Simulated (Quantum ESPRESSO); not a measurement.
# PbS (Galena): equation of state with vdW-DF2

PbS (Galena):

```
Pb S
1.0
     0.00000    2.96575    2.96575
     2.96575    0.00000    2.96575
     2.96575    2.96575    0.00000
Pb S
1 1
Direct
  0.00000 0.00000 0.00000
  0.50000 0.50000 0.50000
```

```
Program             : Quantum ESPRESSO 7.5
Task                : equation of state
Functional          : vdW-DF2
Potentials or basis : PseudoDojo 0.4.1 SR PBE standard
Cutoff              : 762 eV
Density cutoff      : 3048 eV
k mesh              : 8 × 8 × 8
Occupations         : fermi-dirac, width 0.05 eV
Spin                : no spin polarisation
Mixing beta         : 0.5
Most SCF iterations : 120
SCF threshold       : 4e-10 Ry
```

```
Equilibrium volume : 29.57 Å³/atom (rough: see the caveat)
Bulk modulus       : 47 GPa (rough)
```

Energy against volume, from the lowest point:
| volume (Å³/atom) | energy (meV/atom) |
| --- | --- |
| 24.521 | 153.93 |
| 25.042 | 114.74 |
| 25.564 | 81.67 |
| 26.086 | 54.14 |
| 26.607 | 31.65 |
| 27.129 | 13.74 |
| 27.651 | 0.00 |

All runs of the series together: 18 min on 1 thread of Arm Neoverse N1 (shared host).

Caveat: the potentials were made for another functional, which shifts forces and pressure; the minimum lies near or beyond the end of the volumes run. Spin-orbit coupling is left out, which matters for the levels of Pb.
